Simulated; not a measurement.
Ba-135 NMR of the central transition in BaH₂

Cell: a computed structure from the Materials Project (it need not be an observed phase), atoms as given.

Space group Pnma (No. 62); a = 6.8428, b = 4.1783, c = 7.8908 Å.

| site | Wyckoff | site symmetry | x | y | z |
| --- | --- | --- | --- | --- | --- |
| Ba | 4c | .m. | 0.7605 | 0.2500 | 0.3871 |
| H5 | 4c | .m. | 0.5282 | 0.2500 | 0.6808 |
| H9 | 4c | .m. | 0.3549 | 0.7500 | 0.9284 |

One atom of each set is listed.

Computed with an electronic-structure code: DFT, PBE, plane waves and PAW, scalar-relativistic, 420 eV cutoff, Γ-centred 4×7×4 k-points, Fermi–Dirac smearing 0.02 eV.

Ba-135 has I = 3/2 and Q = 153.0 mb (Pyykkö 2018); at 16.4 T its Larmor frequency is ν₀ = 69.8 MHz (from the bare nuclear moment; shielding lowers the observed one by a per cent or two). Only the quadrupole interaction is simulated: positions count from each site's isotropic chemical shift, and shift anisotropy, dipolar and J coupling are left out.

(1) Give C_Q, η, the quadrupolar product P_Q = |C_Q|(1 + η²/3)^½, the second-order isotropic shift and the breadth of the pattern (static powder) for each Ba site.

Results:

(1) 

| site | first shell | C_Q (MHz) | η | P_Q (MHz) | δ_QIS (ppm) | breadth (kHz) |
| --- | --- | --- | --- | --- | --- | --- |
| Ba | 9 H at 2.61–3.02 Å | 18.8 | 0.88 | 21.1 | -2287 | 1194 |

δ_QIS = −(ν_Q²/30ν₀²)[I(I+1) − 3/4](1 + η²/3) × 10⁶ ppm with ν_Q = 3|C_Q|/[2I(2I−1)]; it falls as 1/B₀² in ppm, and the breadth as 1/B₀ in kHz.

Without spin–orbit coupling (the program notes it for Ba) the gradients can shift by some per cent, and by up to a factor of two, as the program warns.

Run time: the run behind this (12 atoms in its input) took 22 s on one thread of Arm Neoverse V1. Command: `dft run input.yaml --threads 1 --pin off --max-ram 2560MiB --backend cpu --events-out ev --progress --plain --runs-dir out`. The host was shared, and the program was a development build.
